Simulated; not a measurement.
SnSb, DFT, PBE, all-electron LAPW, scalar-relativistic, run on 1 thread of Intel(R) Xeon(R) Platinum 8175M CPU @ 2.50GHz (Skylake/Cascade Lake) on a shared host.

The cell is COD entry 9013158, as deposited and not checked against the literature; nothing was relaxed. It is an old determination, and later ones may differ.

Command: `dft run input.yaml --threads 1 --pin off --max-ram 2048MiB --backend cpu --events-out ev --progress --plain --runs-dir out`

```yaml
crystal:
  lattice:
    - [2.153413929, 1.2432741116, 3.5737475825]
    - [-2.153413929, 1.2432741116, 3.5737475825]
    - [0.0, -2.4865482231, 3.5737475825]
  atoms:
    - { symbol: Sn, position: [0.0, 0.0, 0.0] }
    - { symbol: Sb, position: [0.5, 0.5, 0.5] }
kpoints:
  mp_grid: { grid: [12, 12, 12] }
scf:
  occupations: { method: tetrahedron }
hamiltonian:
  xc: pbe
  pseudopotentials: { kind: all_electron, lapw: { basis_error: 0.0005 } }
output:
  forces: true
  stress: true
  eigenvalues: true
```

(1) How large is the problem that the program sets up?

(2) Estimate the wall time and the peak memory.

## Answers

(1) 189 irreducible k-points, 411 plane waves at Γ, 27 bands.

(2) 56 s of wall time for 9 SCF iterations, with a peak of 0.82 GiB. Times on shared machines scatter by tens of per cent.
